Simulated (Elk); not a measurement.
# CsI: band structure with PBE

CsI:

```
CELL_PARAMETERS angstrom
4.56670 0.00000 0.00000
0.00000 4.56670 0.00000
0.00000 0.00000 4.65803
ATOMIC_POSITIONS crystal
Cs 0.00000 0.00000 0.00000
I 0.50000 0.50000 0.50000
```

The cell isn't the ideal one: strained along z by 0.02.

```yaml
Program: Elk 11.2.3 (patched build)
Task: band structure
Functional: PBE
Potentials_or_basis: APW+lo converged
rgkmax: 10
k_mesh: 5 × 5 × 5
Occupations: fermi-dirac, width 0.05 eV
Spin: no spin polarisation
Strain_along_z: 0.02
Band_path: G-X-M-G-Z-R-A-Z
Local_orbitals_added_to_the_species_files: "[\"Cs f\"]"
tasks: "[0, 21]"
Muffin-tin_radii: I 2.6, Cs 2.8 bohr
gmaxvr: 20
lmaxapw: 10
lmaxo: 10
nrmtscf: 1.5
nxlo: 2
lorbcnd: yes
nempty: 8
epspot: 1e-06
epsengy: 1e-05
maxscl: 120
tforce: yes
```

The band gap on the k mesh is 3.83 eV, indirect (least direct gap 3.88 eV) and the band gap along the path is 3.79 eV, indirect (least direct gap 3.88 eV).

Levels at the corners of the path, in eV from the valence-band top:
```
point  band 15  band 16  band 17  band 18  band 19  band 20  band 21  band 22
    Γ    -7.12    -0.17    -0.09    -0.09     3.79     4.18     4.22     7.67
    X    -7.06    -1.54    -0.32    -0.21     5.20     6.39     6.66     6.72
    M    -7.04    -0.88    -0.88    -0.08     4.26     4.81     5.98     5.98
    Γ    -7.12    -0.17    -0.09    -0.09     3.79     4.18     4.22     7.67
    Z    -7.07    -1.53    -0.23    -0.23     5.16     6.37     6.54     6.74
    R    -7.03    -0.89    -0.84     0.00     4.22     4.94     6.11     6.16
    A    -7.34    -1.29    -1.29    -1.26     7.04     7.13     7.13     7.65
    Z    -7.07    -1.53    -0.23    -0.23     5.16     6.37     6.54     6.74
```

Run time: 81 s on 2 threads of Arm Neoverse V1, on a shared host, peak memory 0.4 GiB.

Caveat: spin-orbit coupling is left out, which moves the levels of the heavy elements; some core charge leaks from the spheres.
